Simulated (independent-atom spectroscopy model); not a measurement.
**Neutron scattering length density of RuBr₃**

Material: RuBr₃, density 5.271 g/cm³ (from a cell in the Crystallography Open Database). Computed from tabulated neutron scattering lengths and cross sections; absorption goes as the wavelength, and magnetic scattering is left out.

Wavelength 6 Å.

```
Scattering length density                                : 2.55 × 10⁻⁶ Å⁻²
Critical q                                               : 0.0113 Å⁻¹
Absorption coefficient                                   : 0.723 cm⁻¹
Incoherent coefficient                                   : 0.00652 cm⁻¹
N × coherent cross section (no crystal structure)        : 0.220 cm⁻¹
1/e length, absorption and incoherent                    : 13.7 mm
X-ray scattering length density at Cu Kα (rₑNΣf₁, Henke) : 38.6 × 10⁻⁶ Å⁻²
```
